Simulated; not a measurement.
## From barrier to diffusion: Mg in BP

All numbers below come from DFT PBE, scalar-relativistic, plane waves, PAW. Settings: 420 eV cutoff, 2×2×2 k-mesh, shifted by half a step, Gaussian smearing of 0.02 eV, no spin polarisation.

Host crystal, relaxed:

```yaml
crystal:
  lattice:
    - [0.00000, 2.27410, 2.27410]
    - [2.27410, 0.00000, 2.27410]
    - [2.27410, 2.27410, 0.00000]
  atoms:
    - { symbol: B, position: [0.00000, 0.00000, 0.00000] }
    - { symbol: P, position: [0.25000, 0.25000, 0.25000] }
```

In a supercell of 32 host sites with charge +2, interstitial Mg hops to an equivalent place, moving 3.22 Å. Climbing-image nudged elastic band at fixed cell; the order of the saddle wasn't checked, and the small cell leaves errors of about a tenth of an eV.

| image | path (Å) | E − E(0) (eV) |
| --- | --- | --- |
| 0 | 0.00 | 0.000 |
| 1 | 0.62 | 1.175 |
| 2 | 1.23 | 2.302 |
| 3 | 2.00 | 1.333 |
| 4 | 2.77 | 2.015 |
| 5 | 3.54 | 1.640 |
| 6 | 4.31 | 0.000 |

Task: What are the barriers forward and back, and what attempt frequency does the shape suggest?

Result: Forward 2.30 eV, back 2.30 eV, the ends being level. For a sinusoidal profile E_b sin²(πx/l), with the Mg atom alone moving, ν = (1/l)√(E_b/2m) = 6.6×10¹² s⁻¹, within an order of magnitude of the customary 10¹³ s⁻¹; a true prefactor needs the vibrations at the minimum and at the saddle.

Task: With ν = 10¹³ s⁻¹, give the forward jump rate along this one path, the wait 1/k for that jump, the diffusivity D ≈ l²k and the distance √(Dt) covered in an hour at 300, 600 and 1000 K, taking the host as solid throughout.

Result: k = ν exp(−E_b/k_BT):
| T (K) | k (1/s) | wait (s) | D (cm²/s) | √(Dt) in 1 h (nm) |
| --- | --- | --- | --- | --- |
| 300 | 2.1×10⁻²⁶ | 4.7×10²⁵ | 2.2×10⁻⁴¹ | 2.8×10⁻¹² |
| 600 | 4.6×10⁻⁷ | 2.2×10⁶ | 4.8×10⁻²² | 0.013 |
| 1000 | 25 | 0.040 | 2.6×10⁻¹⁴ | 97 |

D = l²k holds for six equivalent jumps in three dimensions (z l²k/6) and is a scale otherwise. Long-range transport needs a connected net of such jumps, and traps slow it. D is that of an interstitial already there. An error of 0.1 eV in the barrier changes k by a factor of 48 at 300 K and 3.2 at 1000 K.

Cost: 1 run of about 10 core-minutes, on Intel Xeon Platinum 8581C (Emerald Rapids) (shared hosts).